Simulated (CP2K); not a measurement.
SiO2:

```
Si O
1.0
     4.23317    0.00000    0.00000
     0.00000    4.23317    0.00000
     0.00000    0.00000    2.69349
Si O
2 4
Direct
  0.00000 0.00000 0.00000
  0.50000 0.50000 0.50000
  0.80684 0.19316 0.50000
  0.30684 0.30684 0.00000
  0.19316 0.80684 0.50000
  0.69316 0.69316 0.00000
```

The cell comes from a database or a generator and needn't be the stable form of this composition.

Base run:

```yaml
Program: CP2K 2026.2
Functional: LDA
Potentials_or_basis: POTENTIAL_UZH Si GTH-PBE-q4, O GTH-PBE-q6; DZVP-MOLOPT-PBE-GTH basis
Density_cutoff: 11565 eV
k_mesh: 6 × 6 × 10
Occupations: fermi-dirac, width 0.05 eV
Spin: no spin polarisation
```

Its results: band gap on the k mesh 4.87 eV, direct; pressure -4.4 GPa; largest force 0.017 eV/Å.

Problem. The run is repeated on the same cell with these changes: functional from LDA to BLYP. What comes out?

Solution. Band gap on the k mesh 5.15 eV, direct; pressure 4.6 GPa; largest force 2.057 eV/Å.

BLYP binds less tightly than LDA, so the same cell stands under more pressure.

Caveats: the potentials were made for another functional, which shifts forces and pressure; the basis of atomic orbitals isn't converged, which shifts pressures, moduli and gaps.

Wall time of the runs with 6 atoms in the input: LDA band structure, 44 s; BLYP band structure, 67 s. They ran on one thread of Arm Neoverse V1. Launch command: `OMP_NUM_THREADS=1 cp2k.psmp -i sio2_bands.inp -o sio2_bands.out`. Each time covers all that its run computed. The hosts were shared, so the times are rough.
